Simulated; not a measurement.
**TiMo: the effect of functional**

TiMo:

```
CELL_PARAMETERS angstrom
1.57203 -2.32852 0.00000
1.57203 2.32852 0.00000
0.00000 0.00000 4.19327
ATOMIC_POSITIONS crystal
Mo 0.00000 0.00000 0.00000
Ti 0.50000 0.50000 0.50000
```

The cell comes from a database or a generator and needn't be the stable form of this composition.

The cell isn't the ideal one: volume scaled by 0.96.

Alike in all runs:

- Program: an electronic-structure code
- Task: single point
- Potentials or basis: all-electron LAPW, scalar-relativistic
- Basis error allowed: 0.001 eV/atom
- k mesh: 10 × 10 × 6
- Occupations: fermi-dirac, width 0.05 eV
- Spin: no spin polarisation

One run gave: pressure 0.6 GPa. Which functional did it use?
A. PBEsol
B. LDA
C. r2SCAN

A.

| functional | cutoff | pressure (GPa) |
| --- | --- | --- |
| LDA | 269 eV (chosen from the basis error) | -4.6 |
| PBEsol | 270 eV (chosen from the basis error) | 0.6 |
| r2SCAN | 270 eV (chosen from the basis error) | 5.8 |

Time and hardware: 3 timed runs behind this (inputs of 2 atoms) needed 18 to 21 s of wall time each, on one thread of Intel Xeon Platinum 8488C (Sapphire Rapids). The hosts were shared, so the times are rough. The program was a development build.
